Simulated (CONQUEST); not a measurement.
The system is InP.

```xyz
4
Lattice="4.1444 0.0000 0.0000 0.0000 4.1444 0.0000 0.0000 0.0000 5.8610" Properties=species:S:1:pos:R:3 pbc="T T T"
In    2.0215    2.1052    2.9286
In    4.0936    0.0331    5.8591
P     0.0657    2.0921    1.4692
P     2.1379    0.0199    4.3997
```

The cell isn't the ideal one: atoms moved at random, drawn with an rms of 0.05 Å.

Base run:

```yaml
Program: CONQUEST 1.3
Functional: PBE
Potentials_or_basis: PseudoDojo NC PBE, DZ, grid cutoff 120 Ha
k_mesh: 7 × 7 × 5
Occupations: fermi-dirac, width 0.05 eV
Spin: no spin polarisation
```

Its results: band gap on the k mesh 0.53 eV; pressure 5.3 GPa; largest force 1.095 eV/Å.

**Question.** The run is repeated on the same cell with these changes: potentials or basis from PseudoDojo NC PBE, DZ, grid cutoff 120 Ha to PseudoDojo NC PBE, SZ, grid cutoff 120 Ha. What comes out?

**Answer.** Band gap on the k mesh 0.79 eV; pressure 8.2 GPa; largest force 1.365 eV/Å.

Caveats: the atomic basis is small; spin-orbit coupling is left out, which moves the levels of the heavy elements; an odd mesh through Γ misses points on the zone boundary, where band edges often lie; the basis of atomic orbitals isn't converged, which shifts pressures, moduli and gaps.

Time and hardware: of two timed runs behind this (PBE single point), the shorter took 11 s of wall time and the longer 41 s, on one thread of AMD EPYC 9R45 (Zen 5) or Intel Xeon Platinum 8259CL (Skylake/Cascade Lake). Launch command: `Conquest`. The hosts were shared, so the times are rough.
